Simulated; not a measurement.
**VO: strain energy, fitted**

VO, Fm-3m, a = 4.453 Å. The structure is a Materials Project entry; whether it is the stable form wasn't checked. The program: PBE+U, PAW, 420 eV, Γ-centred 8×8×6 mesh on 4 atoms, Gaussian smearing 0.02 eV; U_eff V 3.25 eV; collinear spin, largest moment 2.3 μB. Series: shear of c along a, cell held, atoms fixed by symmetry; x is the strain in per cent (engineering shear). The axes a, b, c are those of the computed cell (3.149, 3.149, 4.453 Å), along [1 1 0], [-1 1 0], [0 0 1] of the cell named above. y is the free energy over the unstrained cell, V0 = 11.039 Å³/atom. Symmetry makes y even in x.

| x (%) | y (meV/atom) |
| --- | --- |
| 0.0 | 0.00 |
| 1.0 | 0.25 |
| 2.0 | 0.99 |
| 3.0 | 2.21 |
| 4.0 | 3.93 |
| 6.0 | ? |

Task: Fit y = c2 x² + c4 x⁴ to the other rows, turn c2 into a modulus, and predict the missing energy.

Result: Least squares on the rows shown. y = 0.2466 x² − 6.729×10⁻⁵ x⁴. In eV per unit strain² c2 is 2.466; this is the shear stiffness (E = ½ C V0 γ²): 2 × 2.466 × 160.2 / (11.039) = 72 GPa. At x = 6.0 the fit asked for gives 8.79 meV/atom. The run gave 8.88 meV/atom, so the fit is 0.09 meV/atom too low, a small miss on the scale of the series. The form still works here, 50 % of the fitted range beyond its end.

The state reached may not be the lowest one. The program reads another magnetic order as possibly lower. Moments started parallel, and an antiferromagnetic order may lie lower.

Cost: 12 of the runs behind this (inputs of 4 atoms) took 15 to 21 s of wall time each (median 19 s), on one thread (processor not recorded). Launch command: `dft run input.yaml --threads 1 --pin off --max-ram 1331MiB --backend cpu --events-out ev --progress --plain --runs-dir out`. The program was a development build.
